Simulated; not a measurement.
Free-standing sheet of MgCl2:

```yaml
crystal:
  lattice:
    - [3.62500, 0.00000, 0.00000]
    - [-1.81250, 3.13935, 0.00000]
    - [0.00000, 0.00000, 31.50703]
  periodic: [true, true, false]
  atoms:
    - { symbol: Cl, position: [0.66667, 0.33333, 0.45612] }
    - { symbol: Mg, position: [0.00000, 0.00000, 0.50000] }
    - { symbol: Cl, position: [0.33333, 0.66667, 0.54388] }
```

All numbers below come from DFT PBE+D3(BJ), scalar-relativistic, plane waves, PAW. Cutoff 420 eV; k points 9×9×1 on the computed 3-atom cell (Γ-centred); Gaussian smearing, width 0.02 eV; no spin polarisation. No periodic images along c.

Without a field its gap is 6.07 eV.

Task: An external electric field is applied along +c with the atoms held. How do the gap, the energy and the largest force respond?

Result:
| field (V/Å) | gap | ΔE (meV/cell) | largest force (eV/Å) |
| --- | --- | --- | --- |
| -0.20 | 6.04 eV | -4.7 | 0.113 |
| +0.10 | 6.06 eV | -1.2 | 0.056 |
| +0.20 | 6.04 eV | -4.7 | 0.113 |
| +0.35 | 5.96 eV | -14.5 | 0.197 |

The reference crystal is a form of MgCl2, which isn't its usual structure.

Wall time of the runs with 3 atoms in the input: PBE+D3(BJ) single point (4 runs), 14 s each; PBE+D3(BJ) cell relaxation (2 runs), 12 to 24 s each. They ran on one thread of Arm Neoverse V1 (where recorded). This isn't a like-for-like benchmark. Some hosts were shared with other jobs. The program was a development build.
